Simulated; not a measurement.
Here is a calculation.

input.yaml

```yaml
crystal:
  lattice:
    - [2.9194, 0.0, 0.0]
    - [-1.4597, 2.5282745638, 0.0]
    - [0.0, 0.0, 4.713]
  atoms:
    - { symbol: Ti, position: [0.3333333333, 0.6666666667, 0.72126] }
    - { symbol: Ti, position: [0.6666666667, 0.3333333333, 0.27874] }
    - { symbol: O, position: [0.0, 0.0, 0.0] }
kpoints:
  mp_grid: { grid: [10, 10, 6] }
scf:
  occupations: { method: fermi_dirac, width: 0.15 }
hamiltonian:
  xc: r2scan
  dispersion: d3bjatm
  pseudopotentials:
    kind: all_electron
    lapw: { basis_error: 0.0005 }
    relativity: none
  hubbard:
    sites: [{ species: Ti, l: d, u_eff: 4 }]
    double_counting: fll
    projectors: ortho-atomic
output:
  forces: true
  stress: true
  eigenvalues: true
  populations: true
  hubbard: {}
```

Potentials or basis: all-electron LAPW, non-relativistic.

The run is started by

```sh
$ dft run input.yaml --threads 2 --pin off --max-ram 5120MiB --backend cpu --events-out ev --progress --plain --runs-dir out
```

**Question.** Estimate the Loewdin charges.

**Answer.** Ti +0.56; O -0.85 e.

**Question.** What does it give for the largest force?

**Answer.** 1.014 eV/Å.

**Question.** What does it give for the pressure?

**Answer.** 13.6 GPa.

**Question.** What does it give for the band gap on the k mesh?

**Answer.** None (metal or under the smearing width).

Stress tensor (GPa, compression positive):
```
10.15  0.00  0.00
 0.00 10.15  0.00
 0.00  0.00 20.42
```

Caveat: U without spin polarisation on a metal has little footing; pairwise dispersion overbinds metals, which lowers pressure and volume; forces of over 1 eV/Å show positions far from the minimum, so gaps and moduli don't describe the material at rest.

Timing: the run behind this (3 atoms in its input) took 26 s (wall time) on 2 threads of Arm Neoverse V2, with a peak memory of 0.65 GiB. The host was shared with other jobs. The program was a development build.
